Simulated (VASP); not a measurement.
The system is NbRu.

```
CELL_PARAMETERS angstrom
3.00000 0.00000 0.00000
0.00000 3.00000 0.00000
0.00000 0.00000 3.38000
ATOMIC_POSITIONS crystal
Ru 0.50000 0.50000 0.50000
Nb 0.00000 0.00000 0.00000
```

* Program: VASP 6.6.1
* Task: relaxation of cell and atoms
* Functional: PBE
* Potentials or basis: VASP PAW PBE potentials, release 54 (Ru, Nb_pv)
* Cutoff: 600 eV
* k mesh: 9 × 9 × 8
* Occupations: fermi-dirac, width 0.05 eV
* Spin: no spin polarisation

At the start: pressure 15.0 GPa; volume 15.21 Å³/atom.

Q: How do energy, volume and symmetry change on relaxing?

A: Over 13 steps the energy falls by 40.3 meV/atom and the volume is 16.09 Å³/atom (+5.8 %); space group P4/mmm (No. 123, to 0.05 Å).

Step by step:
```
step  energy change (eV)  largest force (eV/Å)  pressure (GPa)  volume (Å³)
   1              0.0000                0.0000           14.99        30.42
   2              0.3522                0.0000          -24.54        37.12
   3             -0.0786                0.0000           -0.74        32.28
   4             -0.0788                0.0000           -0.08        32.19
   5             -0.0788                0.0000            0.16        32.16
   6             -0.0802                0.0000            0.15        32.16
   7             -0.0805                0.0000            0.13        32.16
   8             -0.0805                0.0000            0.16        32.16
   9             -0.0805                0.0000            0.13        32.16
  10             -0.0805                0.0000           -0.34        32.22
  11             -0.0805                0.0000           -0.01        32.18
  12             -0.0805                0.0000            0.00        32.18
  13             -0.0806                0.0000            0.01        32.18
```

Final structure:
```
Ru Nb
1.0
     3.07307    0.00000    0.00000
     0.00000    3.07307    0.00000
     0.00000    0.00000    3.40720
Ru Nb
1 1
Direct
  0.50000 0.50000 0.50000
  0.00000 0.00000 0.00000
```

Timing: the PBE cell relaxation behind this (2 atoms in its input) took 1.7 min on one MPI rank of AMD EPYC 9R45 (Zen 5). Launch command: `mpirun -np 1 vasp_std > vasp.out`. The host was shared, so the time is rough.
